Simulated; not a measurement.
All numbers below come from DFT PBE, scalar-relativistic, plane waves, PAW. All cells share a 420 eV cutoff and Γ-centred k meshes spaced at most about 0.3 Å⁻¹ (about 0.25 or finer for metals, 2π included). No spin polarisation.

These are static total energies at zero pressure.

Two relaxed structures of Sc2Al:

A.

```
CELL_PARAMETERS angstrom
4.78873 0.00000 0.00000
-2.39436 4.14716 0.00000
0.00000 0.00000 3.22973
ATOMIC_POSITIONS crystal
Sc 0.66667 0.33333 0.70919
Sc 0.33333 0.66667 0.29081
Al 0.00000 0.00000 0.00000
```

B.

```
CELL_PARAMETERS angstrom
1.63869 0.94610 7.17177
-1.63869 0.94610 7.17177
0.00000 -1.89219 7.17177
ATOMIC_POSITIONS crystal
Sc 0.77123 0.77123 0.77123
Sc 0.22877 0.22877 0.22877
Al 0.00000 0.00000 0.00000
```

Question: Which would you expect to be lower, and how large is the difference?

Answer: A is lower, by 64 meV/atom. A has Sc and Al ordered on bcc sites, space group P-3m1 (No. 164), 21.4 Å³/atom and no gap on its mesh; B has space group R-3m (No. 166), 22.2 Å³/atom and no gap. Counting all near atoms (those within 1.25 times the shortest distance at each site; a plus sign parts nearer from farther groups), A has Sc 14, Al 6+2+6 and B has Sc 3+9, Al 6+6. The denser one is the lower, and pressure would at first widen the difference. In A, Sc has 3 Al at 2.92 Å, 8 Sc at 3.08–3.34 Å and 3 Al at 3.59 Å; around Al lie 6 Sc at 2.92 Å, 2 Al at 3.23 Å and 6 Sc at 3.59 Å. In B, around Sc lie 3 Al at 2.94 Å and 9 Sc at 3.27–3.28 Å; Al is surrounded by 6 Sc at 2.94 Å and 6 Al at 3.28 Å. Both come from invented guesses. The lowest form computed isn't among them: it has the Ni2In type, space group P6_3/mmc (No. 194), 21.3 Å³/atom, is reached from a Materials Project cell and lies 130 meV/atom below the best shown.

Cells relaxed within their symmetry can be saddle points. Some types were kept out of the candidates beforehand, so the set may lack a known form.

The order of A and B probably reflects how well each structure disperses aluminium among scandium. The shortest Sc–Al contacts are nearly equal in number and length, so they alone don't explain the gap. B, however, gathers Al into close-packed sheets with six Al neighbours per atom, where A leaves only two and adds a farther, weaker shell of Sc. Mixed contacts are favoured because Sc is the more electropositive metal and its d states hybridise with Al p states, while the bonding stays metallic. A's smaller volume fits this picture but needn't be its cause.

The Ni2In type continues the trend, since its minority atom is surrounded essentially by majority atoms, and it is also the structure known for Sc2Al. A is thus only the better of two unfavourable arrangements, and as the Ni2In form is no less dense, modest pressure shouldn't rescue it. Whether any of the three resists decomposition into Sc and a more Al-rich compound doesn't follow from these energies.
